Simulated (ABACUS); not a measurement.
GaAgS2:

```xyz
8
Lattice="-2.8770 2.8770 5.1475 2.8770 -2.8770 5.1475 2.8770 2.8770 -5.1475" Properties=species:S:1:pos:R:3 pbc="T T T"
Ag    0.0117    2.8565    2.6168
Ag   -0.0232   -0.0238    0.0132
Ga    2.8645   -0.0250    2.5524
Ga    0.0162    0.0803    5.1559
S     1.4473   -1.1384    3.8139
S     1.1222    1.4431    6.4267
S     1.4342    4.0031   -1.3291
S     1.7594    1.4975    1.2231
```

The cell isn't the ideal one: atoms moved at random, drawn with an rms of 0.05 Å.

Base run:

| Item | Value |
| --- | --- |
| Program | ABACUS 3.10.1 |
| Functional | PBE |
| Potentials or basis | PseudoDojo NC SR 0.4.1 PBE standard |
| Cutoff | 1361 eV |
| Density cutoff | 5442 eV |
| Basis | DZP LCAO (the cutoffs set its grid) |
| k mesh | 7 × 7 × 7 |
| Occupations | fermi-dirac, width 0.05 eV |
| Spin | no spin polarisation |

Its results: band gap on the k mesh 1.54 eV, direct; pressure 5.8 GPa; largest force 1.959 eV/Å.

Question: The run is repeated on the same cell with these changes: cutoff from 1361 eV to 1116 eV; density cutoff from 5442 eV to 4463 eV; basis from DZP LCAO (the cutoffs set its grid) to plane waves. What comes out?

Answer: Band gap on the k mesh 1.40 eV, direct; pressure 4.3 GPa; largest force 1.663 eV/Å.

Caveats: the atomic orbitals were generated for these runs and aren't a published set (some runs); an odd mesh through Γ misses points on the zone boundary, where band edges often lie (some runs); the basis of atomic orbitals isn't converged, which shifts pressures, moduli and gaps (some runs).

Timing: of two timed runs behind this (PBE single point; inputs of 8 atoms), the shorter took 33 s of wall time and the longer 8.1 min, on 4 MPI ranks of AMD EPYC 9R45 (Zen 5) or Intel Xeon Platinum 8488C (Sapphire Rapids). Launch command: `OMP_NUM_THREADS=1 mpirun -np 4 abacus > log`. The hosts were shared, so the times are rough.
